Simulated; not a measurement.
# AlIr: single points about a listed cell

How do energy, forces, pressure and gap of AlIr change under swapped elements, distortions that keep the symmetry, other functionals? Each case is one self-consistent run.

Program: an electronic-structure code. Level of theory: DFT PBE, scalar-relativistic, plane waves, PAW. These are calculated values, not measurements.

## 1. The starting structure

The structure is cubic, space group Pm-3m (No. 221). Conventional cell: a = 2.995 Å, b = 2.995 Å, c = 2.995 Å, α = 90.00°, β = 90.00°, γ = 90.00°. Al (site symmetry m-3m) is surrounded by 8 Ir at 2.59 Å. Around Ir (site symmetry m-3m) lie 8 Al at 2.59 Å.

Structure file:

```
Al Ir
1.0
     2.99455    0.00000    0.00000
     0.00000    2.99455    0.00000
     0.00000    0.00000    2.99455
Al Ir
1 1
Direct
  0.00000 0.00000 0.00000
  0.50000 0.50000 0.50000
```

The structure comes from the Materials Project (structure only).

## 2. Another functional, on a distorted cell: r2SCAN

The change: strain xx, yy, zz, yz, xz, xy = -1.3, -1.3, -1.3, +0.0, +0.0, +0.0 %.

input.yaml

```yaml
crystal:
  lattice:
    - [2.9546973249, 0.0, 0.0]
    - [0.0, 2.9546973249, 0.0]
    - [0.0, 0.0, 2.9546973249]
  atoms:
    - { symbol: Al, position: [0.0, 0.0, 0.0] }
    - { symbol: Ir, position: [0.5, 0.5, 0.5] }
basis:
  ecutwfc: 500
kpoints:
  mp_grid: { grid: [14, 14, 14] }
hamiltonian:
  xc: r2scan
scf:
  occupations: { method: gaussian, width: 0.1 }
output:
  forces: true
  stress: true
  eigenvalues: true
```

Standard output, cut to the lines that bear on the results:

```text
Warning: RAYON_NUM_THREADS=1 ignored (pool sized by the plan → 1); use --threads N
[...]
Pseudopotentials: kind: paw
Pseudopotential: Al, paw, valence charge 3, recommended cutoff 500 eV (meta_gga), Al.paw
Pseudopotential: Ir, paw, valence charge 17, recommended cutoff 500 eV (meta_gga), Ir.paw
Functional definition: r2SCAN
[...]
Crystal: 2 atoms, lattice volume = 25.795 Å³
Basis set: ecut = 500 eV, 691 PW (Γ), exchange–correlation on 96×96×96 points (64 copies of the dense FFT grid, shifted against one another)
Bands: 14, of which v1, the nominal top of the filled ones, is band 10 counted from 1 (9 counted from 0)
Symmetry: 48 space group operations
Space group: Pm-3m (ITA 221), of the structure as read, at distance tolerance 3.0e-5 Å
k-points: 120 of 2744
[...]
SCF iter   1: F=—  HF=-12491.145937 eV  |F-HF|=—  |Δ(HF+E_count)|=         —  Δρ=1.21e-2  dr2=4.84e-2  dr2_τ=7.79e-2  ethr=1.77e-3  ⟨swp⟩=5.3  Hψ=8369  notcnv=0
[...]
SCF iter   6: F=-12491.177903 eV  HF=-12491.177903 eV  |F-HF|=4.07e-10  |Δ(HF+E_count)|=   3.24e-8  Δρ=4.12e-6  dr2=2.59e-9  dr2_τ=6.95e-10  ethr=5.00e-10  ⟨swp⟩=5.1  Hψ=7306  notcnv=0
[...]
SCF converged after 6 iterations
Free energy (F): -12491.177903 eV
[...]
E sigma→0 (E₀):  -12491.176837 eV
Entropy (-TS):   -0.002133 eV (-1.067 meV/atom)
Fermi energy:    19.948128 eV
[...]
--- Forces (eV/Å), atoms counted from 1 ---
  atom   1  Al    -0.00000000     0.00000000     0.00000000
  atom   2  Ir     0.00000000     0.00000000     0.00000000
[...]
--- Stress (GPa, compression-positive) ---
       10.600664       0.000000       0.000000
        0.000000      10.600664       0.000000
        0.000000       0.000000      10.600664
  P = ⅓ Tr σ = 10.6007 GPa (106.007 kbar)
--- Band table (eV; the first three rows and the last of 120) ---
  k-point 0: bands = ["-75.0953", "-31.3441", "-31.3441", "-31.3441", "6.5266", "13.3760", "13.3760", "17.7743", "17.7743", "17.7743", "24.4781", "24.4781", "24.4781", "30.2909"]
[...]
```

Run time: 6.2 s. Hardware: 1 thread of an x86-64 CPU, shared host; peak memory 0.46 GiB.

## 3. A distortion that keeps the symmetry

The change: strain xx, yy, zz, yz, xz, xy = +0.5, +0.5, +0.5, +0.0, +0.0, +0.0 %.

input.yaml

```yaml
crystal:
  lattice:
    - [3.0095875153, 0.0, 0.0]
    - [0.0, 3.0095875153, 0.0]
    - [0.0, 0.0, 3.0095875153]
  atoms:
    - { symbol: Al, position: [0.0, 0.0, 0.0] }
    - { symbol: Ir, position: [0.5, 0.5, 0.5] }
basis:
  ecutwfc: 420
kpoints:
  mp_grid: { grid: [14, 14, 14] }
hamiltonian:
  xc: pbe
scf:
  occupations: { method: gaussian, width: 0.1 }
output:
  forces: true
  stress: true
  eigenvalues: true
```

Standard output, cut to the lines that bear on the results:

```text
Warning: RAYON_NUM_THREADS=1 ignored (pool sized by the plan → 1); use --threads N
[...]
[... 1 set-up line as earlier in the session ...]
Pseudopotential: Al, paw, valence charge 3, recommended cutoff 420 eV (normal), Al.paw
Pseudopotential: Ir, paw, valence charge 17, recommended cutoff 420 eV (normal), Ir.paw
Functional definition: PBE
[...]
Crystal: 2 atoms, lattice volume = 27.260 Å³
Basis set: ecut = 420 eV, 515 PW (Γ), exchange–correlation on 48×48×48 points (8 copies of the dense FFT grid, shifted against one another)
Bands: 14, of which v1, the nominal top of the filled ones, is band 10 counted from 1 (9 counted from 0)
[... 2 set-up lines as earlier in the session ...]
k-points: 120 of 2744
[...]
SCF iter   1: F=—  HF=-12474.665567 eV  |F-HF|=—  |Δ(HF+E_count)|=         —  Δρ=2.38e-3  dr2=6.25e-4  ethr=1.77e-3  ⟨swp⟩=4.2  Hψ=7863  notcnv=0
[...]
SCF iter   6: F=-12474.666223 eV  HF=-12474.666223 eV  |F-HF|=3.62e-10  |Δ(HF+E_count)|=   4.06e-9  Δρ=2.78e-6  dr2=1.05e-9  ethr=6.23e-11  ⟨swp⟩=1.8  Hψ=5200  notcnv=0
[...]
SCF converged after 6 iterations
Free energy (F): -12474.666223 eV
[...]
E sigma→0 (E₀):  -12474.665221 eV
Entropy (-TS):   -0.002004 eV (-1.002 meV/atom)
Fermi energy:    18.680548 eV
[...]
--- Forces (eV/Å), atoms counted from 1 ---
  atom   1  Al    -0.00000000    -0.00000000    -0.00000000
  atom   2  Ir     0.00000000    -0.00000000    -0.00000000
[...]
--- Stress (GPa, compression-positive) ---
        1.410933       0.000000       0.000000
        0.000000       1.410933       0.000000
        0.000000       0.000000       1.410933
  P = ⅓ Tr σ = 1.4109 GPa (14.109 kbar)
--- Band table (eV; the first three rows and the last of 120) ---
  k-point 0: bands = ["-74.0121", "-30.8787", "-30.8787", "-30.8787", "6.5019", "12.9201", "12.9201", "16.8666", "16.8666", "16.8666", "22.8309", "22.8309", "22.8309", "28.4053"]
[...]
```

Wall time 2.6 s (1 thread of an x86-64 CPU, shared host); peak memory 0.36 GiB.

## 4. Functional and cell changed: r2SCAN

The change: strain xx, yy, zz, yz, xz, xy = +1.2, +1.2, +1.2, +0.0, +0.0, +0.0 %.

input.yaml

```yaml
crystal:
  lattice:
    - [3.0303397805, 0.0, 0.0]
    - [0.0, 3.0303397805, 0.0]
    - [0.0, 0.0, 3.0303397805]
  atoms:
    - { symbol: Al, position: [0.0, 0.0, 0.0] }
    - { symbol: Ir, position: [0.5, 0.5, 0.5] }
basis:
  ecutwfc: 500
kpoints:
  mp_grid: { grid: [14, 14, 14] }
hamiltonian:
  xc: r2scan
scf:
  occupations: { method: gaussian, width: 0.1 }
output:
  forces: true
  stress: true
  eigenvalues: true
```

Standard output, cut to the lines that bear on the results:

```text
Warning: RAYON_NUM_THREADS=1 ignored (pool sized by the plan → 1); use --threads N
[...]
[... 4 set-up lines as earlier in the session ...]
[...]
Crystal: 2 atoms, lattice volume = 27.827 Å³
Basis set: ecut = 500 eV, 739 PW (Γ), exchange–correlation on 96×96×96 points (64 copies of the dense FFT grid, shifted against one another)
Bands: 14, of which v1, the nominal top of the filled ones, is band 10 counted from 1 (9 counted from 0)
[... 2 set-up lines as earlier in the session ...]
k-points: 120 of 2744
[...]
SCF iter   1: F=—  HF=-12491.157659 eV  |F-HF|=—  |Δ(HF+E_count)|=         —  Δρ=1.22e-2  dr2=5.40e-2  dr2_τ=6.33e-2  ethr=1.77e-3  ⟨swp⟩=5.2  Hψ=8218  notcnv=0
[...]
SCF iter   6: F=-12491.182517 eV  HF=-12491.182517 eV  |F-HF|=4.31e-10  |Δ(HF+E_count)|=   7.65e-8  Δρ=4.76e-6  dr2=3.63e-9  dr2_τ=5.96e-10  ethr=5.00e-10  ⟨swp⟩=5.2  Hψ=7437  notcnv=0
[...]
SCF converged after 6 iterations
Free energy (F): -12491.182517 eV
[...]
E sigma→0 (E₀):  -12491.181529 eV
Entropy (-TS):   -0.001977 eV (-0.989 meV/atom)
Fermi energy:    18.140082 eV
[...]
--- Forces (eV/Å), atoms counted from 1 ---
  atom   1  Al    -0.00000000     0.00000000     0.00000000
  atom   2  Ir     0.00000000    -0.00000000     0.00000000
[...]
--- Stress (GPa, compression-positive) ---
       -8.554372       0.000000      -0.000000
        0.000000      -8.554372       0.000000
        0.000000       0.000000      -8.554372
  P = ⅓ Tr σ = -8.5544 GPa (-85.544 kbar)
--- Band table (eV; the first three rows and the last of 120) ---
  k-point 0: bands = ["-76.6418", "-32.8834", "-32.8834", "-32.8834", "5.4991", "12.2729", "12.2729", "16.1710", "16.1710", "16.1710", "22.5335", "22.5335", "22.5335", "28.2219"]
[...]
```

Wall time 5.2 s (1 thread of an x86-64 CPU, shared host); peak memory 0.46 GiB.

## 5. Substitution of an element, cell strained: Ir → Co, first probe

What differs from the listed cell: Co takes all sites of Ir, and lengths are scaled by 0.966 as a first guess of the size; strain xx, yy, zz, yz, xz, xy = -0.7, -0.7, -0.7, +0.0, +0.0, +0.0 %.

input.yaml

```yaml
crystal:
  lattice:
    - [2.8715044766, 0.0, 0.0]
    - [0.0, 2.8715044766, 0.0]
    - [0.0, 0.0, 2.8715044766]
  atoms:
    - { symbol: Al, position: [0.0, 0.0, 0.0] }
    - { symbol: Co, position: [0.5, 0.5, 0.5], spin: 3.0 }
basis:
  ecutwfc: 420
kpoints:
  mp_grid: { grid: [6, 6, 6] }
hamiltonian:
  xc: pbe
scf:
  occupations: { method: gaussian, width: 0.1 }
  lower_state_search: "off"
output:
  forces: true
  stress: true
  eigenvalues: true
  populations: true
magnetization:
  spin_polarized: true
```

Standard output, cut to the lines that bear on the results:

```text
Warning: RAYON_NUM_THREADS=1 ignored (pool sized by the plan → 1); use --threads N
[...]
[... 2 set-up lines as earlier in the session ...]
Pseudopotential: Co, paw, valence charge 17, recommended cutoff 420 eV (normal), Co.paw
[... 1 set-up line as earlier in the session ...]
[...]
Crystal: 2 atoms, lattice volume = 23.677 Å³
Basis set: ecut = 420 eV, 461 PW (Γ), exchange–correlation on 40×40×40 points (8 copies of the dense FFT grid, shifted against one another)
Bands: 16, of which v1, the nominal top of the filled ones, is band 10 counted from 1 (9 counted from 0)
[... 1 set-up line as earlier in the session ...]
Space group: Pm-3m (ITA 221), of the structure as read, at distance tolerance 2.9e-5 Å
Magnetic group: BNS 221.92 (UNI 1594), of the structure as read, at distance tolerance 2.9e-5 Å
k-points: 20 of 216
[...]
Starting moments: Σ|m| = 3 μB on 1 of 2 sites
[...]
Per-site moments (μB) at R_I (Å): [(-0.0165596080261061, 1.0258032773242396), (0.3018672011030148, 1.0258032773242396)]
Free energy (F): -5664.832655 eV
[...]
E sigma→0 (E₀):  -5664.829143 eV
Entropy (-TS):   -0.007023 eV (-3.511 meV/atom)
Fermi energy:    14.036005 eV
[...]
--- Forces (eV/Å), atoms counted from 1 ---
  atom   1  Al    -0.00000000    -0.00000000    -0.00000000
  atom   2  Co     0.00000000     0.00000000    -0.00000000
[...]
--- Stress (GPa, compression-positive) ---
       -2.831617      -0.000000       0.000000
        0.000000      -2.831617       0.000000
        0.000000       0.000000      -2.831617
  P = ⅓ Tr σ = -2.8316 GPa (-28.316 kbar)
--- Band table (eV; the first three rows and the last of 40) ---
  k-point 0 ↑: bands = ["-80.7759", "-44.0659", "-44.0659", "-44.0659", "3.1712", "11.0484", "11.0484", "13.2098", "13.2098", "13.2098", "19.9444", "19.9444", "19.9444", "22.6602", "22.6602", "28.7590"]
[...]
--- Löwdin populations: 2 sites ---
  site symbol       q [e]    m [muB]
     0     Al      3.2138    -0.0364
     1     Co     16.6116     0.2968
  spilling = 0.008731 (of n_electrons = 20.000000)
```

Run time: 2.4 s. Hardware: 1 thread of an x86-64 CPU, shared host; peak memory 0.33 GiB.

Per atom:

```csv
atom,moment in the atom's sphere (μB),Löwdin electrons
Al1,-0.02,3.21
Co2,0.30,16.61
```

The Löwdin counts miss 0.17 of the 20 electrons, which the atomic orbitals do not span, so they are no charges.

## 6. One element swapped, cell strained: Ir → Co

input.yaml

```yaml
crystal:
  lattice:
    - [2.8715044766, 0.0, 0.0]
    - [0.0, 2.8715044766, 0.0]
    - [0.0, 0.0, 2.8715044766]
  atoms:
    - { symbol: Al, position: [0.0, 0.0, 0.0] }
    - { symbol: Co, position: [0.5, 0.5, 0.5], spin: 0.33 }
basis:
  ecutwfc: 420
kpoints:
  mp_grid: { grid: [14, 14, 14] }
hamiltonian:
  xc: pbe
scf:
  occupations: { method: gaussian, width: 0.1 }
output:
  forces: true
  stress: true
  eigenvalues: true
  populations: true
magnetization:
  spin_polarized: true
```

Standard output, cut to the lines that bear on the results:

```text
Warning: RAYON_NUM_THREADS=1 ignored (pool sized by the plan → 1); use --threads N
[...]
[... 4 set-up lines as earlier in the session ...]
[...]
Crystal: 2 atoms, lattice volume = 23.677 Å³
Basis set: ecut = 420 eV, 461 PW (Γ), exchange–correlation on 40×40×40 points (8 copies of the dense FFT grid, shifted against one another)
Bands: 15, of which v1, the nominal top of the filled ones, is band 10 counted from 1 (9 counted from 0)
[... 2 set-up lines as earlier in the session ...]
Magnetic group: BNS 221.92 (UNI 1594), of the structure as read, at distance tolerance 2.9e-5 Å
k-points: 120 of 2744
[...]
Starting moments: Σ|m| = 0.33 μB on 1 of 2 sites
[...]
WARN: the starting moments were not kept: the SCF closed with an absolute magnetisation of 2.1e-6 μB, where they sum to 0.33 μB in size (1 site). That is at most 0.1 of that sum. Measured as dr2_m measures the in/out step, that magnetisation stands 7.4e-12 eV from none, at or under the [...]
Absolute magnetization: 0.0000 μB (∫|ρ↑−ρ↓|, with the PAW one-centre terms)
Spin contamination: 0.0000 ħ² per cell (⟨S²⟩ above its minimum at these occupations)
Per-site moments (μB) at R_I (Å): [(1.5656707105713456e-7, 1.0258032773242396), (-1.5939152429340932e-6, 1.0258032773242396)]
Free energy (F): -5664.835405 eV
[...]
E sigma→0 (E₀):  -5664.833505 eV
Entropy (-TS):   -0.003801 eV (-1.900 meV/atom)
Fermi energy:    14.116431 eV
[...]
--- Forces (eV/Å), atoms counted from 1 ---
  atom   1  Al    -0.00000000     0.00000000    -0.00000000
  atom   2  Co     0.00000000    -0.00000000     0.00000000
[...]
--- Stress (GPa, compression-positive) ---
       -3.525068      -0.000000       0.000000
       -0.000000      -3.525068       0.000000
        0.000000       0.000000      -3.525068
  P = ⅓ Tr σ = -3.5251 GPa (-35.251 kbar)
--- Band table (eV; the first three rows and the last of 240) ---
  k-point 0 ↑: bands = ["-80.6042", "-43.8976", "-43.8976", "-43.8976", "3.1509", "11.2274", "11.2274", "13.2903", "13.2903", "13.2903", "19.9253", "19.9253", "19.9253", "22.7059", "22.7059"]
[...]
--- Löwdin populations: 2 sites ---
  site symbol       q [e]    m [muB]
     0     Al      3.2067     0.0000
     1     Co     16.6127    -0.0000
  spilling = 0.009028 (of n_electrons = 20.000000)
```

Wall time 9.3 s (1 thread of an x86-64 CPU, shared host); peak memory 0.38 GiB.

By site:

| atom | Löwdin electrons |
| --- | --- |
| Al1 | 3.21 |
| Co2 | 16.61 |

The Löwdin counts miss 0.18 of the 20 electrons, which the atomic orbitals do not span, so they are no charges.

## 7. One element swapped, cell strained: Al → Ga, first probe

The change: Ga takes all sites of Al, and lengths are scaled by 1.002 as a first guess of the size; strain xx, yy, zz, yz, xz, xy = -1.4, -1.4, -1.4, +0.0, +0.0, +0.0 %.

input.yaml

```yaml
crystal:
  lattice:
    - [2.9596629598, 0.0, 0.0]
    - [0.0, 2.9596629598, 0.0]
    - [0.0, 0.0, 2.9596629598]
  atoms:
    - { symbol: Ga, position: [0.0, 0.0, 0.0] }
    - { symbol: Ir, position: [0.5, 0.5, 0.5] }
basis:
  ecutwfc: 420
kpoints:
  mp_grid: { grid: [6, 6, 6] }
hamiltonian:
  xc: pbe
scf:
  occupations: { method: gaussian, width: 0.1 }
output:
  forces: true
  stress: true
  eigenvalues: true
```

Standard output, cut to the lines that bear on the results:

```text
[...]
SCF converged after 6 iterations
Free energy (F): -15718.852604 eV
[...]
E sigma→0 (E₀):  -15718.850995 eV
Entropy (-TS):   -0.003219 eV (-1.609 meV/atom)
Fermi energy:    22.431300 eV
[...]
--- Forces (eV/Å), atoms counted from 1 ---
  atom   1  Ga    -0.00000000    -0.00000000    -0.00000000
  atom   2  Ir     0.00000000    -0.00000000     0.00000000
[...]
--- Stress (GPa, compression-positive) ---
       26.989902       0.000000       0.000000
        0.000000      26.989902       0.000000
       -0.000000       0.000000      26.989902
  P = ⅓ Tr σ = 26.9899 GPa (269.899 kbar)
--- Band table (eV; the first three rows and the last of 20) ---
  k-point 0: bands = ["-70.3145", "-27.2081", "-27.2081", "-27.2081", "6.5292", "6.5292", "6.8378", "6.8378", "6.8378", "8.8147", "16.7379", "16.7379", "20.7842", "20.7842", "20.7842", "26.2001", "26.2001", "26.2001", "32.4976"]
[...]
```

Run time: 1.1 s. Hardware: 1 thread of an x86-64 CPU, shared host; peak memory 0.34 GiB.

## 8. Substitution of an element, cell strained: Al → Ga

Edit input.yaml of step 7 so:

```diff
@@ -11,3 +11,3 @@
 kpoints:
-  mp_grid: { grid: [6, 6, 6] }
+  mp_grid: { grid: [14, 14, 14] }
 hamiltonian:
```

Standard output, cut to the lines that bear on the results:

```text
Warning: RAYON_NUM_THREADS=1 ignored (pool sized by the plan → 1); use --threads N
[...]
[... 1 set-up line as earlier in the session ...]
Pseudopotential: Ga, paw, valence charge 13, recommended cutoff 420 eV (normal), Ga.paw
[... 2 set-up lines as earlier in the session ...]
[...]
Crystal: 2 atoms, lattice volume = 25.925 Å³
Basis set: ecut = 420 eV, 485 PW (Γ), exchange–correlation on 40×40×40 points (8 copies of the dense FFT grid, shifted against one another)
Bands: 19, of which v1, the nominal top of the filled ones, is band 15 counted from 1 (14 counted from 0)
[... 2 set-up lines as earlier in the session ...]
k-points: 120 of 2744
[...]
SCF iter   1: F=—  HF=-15718.859919 eV  |F-HF|=—  |Δ(HF+E_count)|=         —  Δρ=5.58e-3  dr2=4.02e-3  ethr=1.77e-3  ⟨swp⟩=4.8  Hψ=9335  notcnv=0
[...]
SCF iter   6: F=-15718.859318 eV  HF=-15718.859318 eV  |F-HF|=1.79e-9  |Δ(HF+E_count)|=   2.58e-8  Δρ=6.04e-6  dr2=2.70e-9  ethr=2.88e-10  ⟨swp⟩=2.7  Hψ=8332  notcnv=0
[...]
SCF converged after 6 iterations
Free energy (F): -15718.859318 eV
[...]
E sigma→0 (E₀):  -15718.858315 eV
Entropy (-TS):   -0.002006 eV (-1.003 meV/atom)
Fermi energy:    22.398835 eV
[...]
--- Forces (eV/Å), atoms counted from 1 ---
  atom   1  Ga    -0.00000000     0.00000000     0.00000000
  atom   2  Ir     0.00000000    -0.00000000     0.00000000
[...]
--- Stress (GPa, compression-positive) ---
       26.711405      -0.000000      -0.000000
       -0.000000      26.711405       0.000000
       -0.000000       0.000000      26.711405
  P = ⅓ Tr σ = 26.7114 GPa (267.114 kbar)
--- Band table (eV; the first three rows and the last of 120) ---
  k-point 0: bands = ["-70.3273", "-27.2186", "-27.2186", "-27.2186", "6.5193", "6.5193", "6.8278", "6.8278", "6.8278", "8.8130", "16.7354", "16.7354", "20.7789", "20.7789", "20.7789", "26.1975", "26.1975", "26.1975", "32.4940"]
[...]
```

It took 2.9 s on 1 thread of an x86-64 CPU, shared host; peak memory 0.41 GiB.

## 9. Results

| step | case | energy (meV/atom) | pressure (GPa) | largest force (eV/Å) | gap on the mesh (eV) |
| --- | --- | --- | --- | --- | --- |
|  | listed cell, run earlier | 0 | 5.1 | 0.00 | 0.00 |
| 2 | another functional, on a distorted cell: r2SCAN | n/a | 10.6 | 0.00 | 0.00 |
| 3 | a distortion that keeps the symmetry | -4.1 | 1.4 | 0.00 | 0.00 |
| 4 | functional and cell changed: r2SCAN | n/a | -8.6 | 0.00 | 0.00 |
| 6 | one element swapped, cell strained: Ir → Co | n/a | -3.5 | 0.00 | 0.00 |
| 8 | substitution of an element, cell strained: Al → Ga | n/a | 26.7 | 0.00 | 0.00 |

Energies are counted from the listed cell, with the smearing taken to zero. Other atoms or functionals have another zero of energy (n/a). A gap of 0.00 means none on the mesh at this level.

**Reading.** The listed cell carries 5.1 GPa and forces up to 0.00 eV/Å at this level, so it is not this functional's equilibrium. Step 3 lies 4.1 meV/atom under the listed cell, so the listed cell is not the lowest arrangement at this level. Spin-orbit coupling is left out for Ir.
